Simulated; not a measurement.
# GaP: the effect of functional

GaP:

```
Ga P
1.0
     1.95588    1.12923    6.47340
    -1.95588    1.12923    6.47340
     0.00000   -2.25846    6.47340
Ga P
2 2
Cartesian
  0.0000 0.0000 10.9652
  0.0000 0.0000 8.4550
  0.0000 0.0000 18.3057
  0.0000 0.0000 1.1145
```

Measurements of this composition are mostly on another form, of space group No. 216.

The cell isn't the ideal one: volume scaled by 1.02.

Alike in all runs:

| Quantity | Value |
| --- | --- |
| Program | unnamed code |
| Task | single point |
| Potentials or basis | all-electron LAPW, scalar-relativistic |
| Cutoff | 280 eV (chosen from the basis error) |
| Basis error allowed | 0.002 eV/atom |
| k mesh | 8 × 8 × 8 |
| Occupations | fermi-dirac, width 0.05 eV |
| Spin | no spin polarisation |

Task: One run gave: gap on the mesh 1.06 eV; pressure -3.7 GPa; largest force 0.04 eV/Å. Which functional did it use?
A. LDA
B. r2SCAN
C. PBEsol

Result: B.

| functional | gap on the mesh (eV) | pressure (GPa) | largest force (eV/Å) |
| --- | --- | --- | --- |
| LDA | 0.70 | -5.9 | 0.07 |
| PBEsol | 0.73 | -4.1 | 0.05 |
| r2SCAN | 1.06 | -3.7 | 0.04 |

A k mesh can miss the band edges.

Runs at the PBE level aren't shown here.

Wall-clock times with 4 atoms in the input: LDA single point, 22 s; PBEsol single point, 22 s; r2SCAN single point, 24 s. They ran on 2 threads of Arm Neoverse V2. Launch command: `dft run input.yaml --threads 2 --pin off --max-ram 6144MiB --backend cpu --events-out ev --progress --plain --runs-dir out`. This isn't a like-for-like benchmark. The hosts were shared, and the program was a development build.
